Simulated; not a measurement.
HfPRu:

```
CELL_PARAMETERS angstrom
6.39821 0.00000 0.00000
-3.19910 5.54101 0.00000
0.00000 0.00000 3.76749
ATOMIC_POSITIONS crystal
Hf 0.58351 0.00000 0.50000
Hf 0.41649 0.41649 0.50000
Hf 0.00000 0.58351 0.50000
Ru 0.00000 0.24640 0.00000
Ru 0.75360 0.75360 0.00000
Ru 0.24640 0.00000 0.00000
P 0.00000 0.00000 0.50000
P 0.33333 0.66667 0.00000
P 0.66667 0.33333 0.00000
```

The cell comes from a database or a generator and needn't be the stable form of this composition.

```yaml
Program: an electronic-structure code
Task: relaxation of cell and atoms
Functional: LDA
Potentials_or_basis: built-in PAW
Cutoff: "420 eV (not typed: the program's choice for these potentials)"
k_mesh: 5 × 5 × 7
Occupations: fermi-dirac, width 0.05 eV
Spin: no spin polarisation
```

At the start: volume 14.84 Å³/atom.

**Question.** Where does the relaxation end?

**Answer.** It ends after 8 steps and the volume is 14.36 Å³/atom (-3.2 %); space group P-62m (No. 189, to 0.05 Å).

Step by step:
| step | energy change (eV) | largest force (eV/Å) | volume (Å³) |
| --- | --- | --- | --- |
| 1 | 0.0000 | 0.1432 | 133.57 |
| 2 | -0.0378 | 0.0289 | 125.88 |
| 3 | -0.1083 | 0.0093 | 129.45 |
| 4 | -0.1083 | 0.0740 | 129.24 |
| 5 | -0.1087 | 0.0133 | 129.25 |
| 6 | -0.1088 | 0.0063 | 129.25 |
| 7 | -0.1088 | 0.0000 | 129.25 |
| 8 | -0.1077 | 0.0001 | 129.25 |

Final structure:
```
Hf Ru P
1.0
     6.33082    0.00000    0.00000
    -3.16541    5.48265    0.00000
     0.00000    0.00000    3.72377
Hf Ru P
3 3 3
Direct
  0.58365 0.00000 0.50000
  0.41635 0.41635 0.50000
  0.00000 0.58365 0.50000
  0.00000 0.24573 0.00000
  0.75427 0.75427 0.00000
  0.24573 0.00000 0.00000
  0.00000 0.00000 0.50000
  0.33333 0.66667 0.00000
  0.66667 0.33333 0.00000
```

Caveat: the plane-wave basis is chosen anew once the cell has moved, so the energies of steps on either side of that aren't comparable; the PAW data sets come from PBE, with cores solved anew for the run's functional, which leaves a small shift of forces and pressure.

Run time: the LDA cell relaxation behind this (9 atoms in its input) took 1.7 min of wall time on 4 threads of Intel Xeon at 2.5 GHz (Skylake/Cascade Lake), with a peak memory of 0.73 GiB. Command: `dft run input.yaml --threads 4 --pin off --max-ram 11264MiB --backend cpu --events-out ev --progress --plain --runs-dir out`. The host was shared, so the time is rough. The program was a development build.
